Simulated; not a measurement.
# HgS and its substituted relatives

Theory: DFT PBE, scalar-relativistic, plane waves, PAW. Settings: 420 eV cutoff, 6×6×4 k-mesh, Gaussian smearing of 0.02 eV, no spin polarisation.

The relaxed crystal:

```
Hg S
1.0
     4.46613    0.00000    0.00000
    -2.23306    3.86778    0.00000
     0.00000    0.00000    9.76049
Hg S
3 3
Direct
  0.23052 0.00000 0.66667
  0.76948 0.76948 0.00000
  0.00000 0.23052 0.33333
  0.55337 0.00000 0.16667
  0.44663 0.44663 0.50000
  0.00000 0.55337 0.83333
```

Each substitution replaces an element on all its sites; cell and atoms are then relaxed within the symmetry of the start. The crystals needn't be the stable forms of their compositions. Mesh and smearing follow each crystal's size and gap, and all runs are without spin polarisation. Gaps are Kohn–Sham gaps over the whole zone.

Energies of formation count from the elements' standard states in the same functional (gases as molecules, bromine and mercury as crystals, carbon as graphite, phosphorus as black phosphorus), at zero temperature and without zero-point motion.

A cell with an odd number of electrons and no spin polarisation is a metal by construction and may be lower with spin. Spin-orbit coupling is left out, which matters for the bands and energies of heavy elements.

(1) Rank these by volume per atom, smallest first.
A. CdS (Hg→Cd)
B. HgS (the start)
C. HgO (S→O)
D. TlS (Hg→Tl)

(2) Rank them by formation energy in this structure, most negative first.
A. HgO (S→O)
B. TlS (Hg→Tl)
C. HgS (the start)
D. CdS (Hg→Cd)

(3) Rank them by gap, widest first.
A. CdS (Hg→Cd)
B. HgS (the start)
C. TlS (Hg→Tl)
D. HgO (S→O)

## Answers

(1) C (18.91 Å³), A (23.08 Å³), D (25.11 Å³), B (28.10 Å³).

(2) D (-0.544 eV/atom), A (-0.316 eV/atom), B (-0.181 eV/atom), C (-0.161 eV/atom).

(3) B (1.83 eV), D (1.62 eV), A (0.50 eV), C (metal).

Run times: 12 of the runs behind this took 9.3 s to 1.8 min of wall time each (median 47 s), on 1 to 10 threads of Intel Xeon 6975P-C (Granite Rapids) or Intel Xeon Platinum 8259CL (Skylake/Cascade Lake), where recorded. Launch command of the longest: `dft run input.yaml --threads 1 --pin off --max-ram 2560MiB --backend cpu --events-out ev --progress --plain --runs-dir out`. Some hosts were shared with other jobs. The program was a development build.
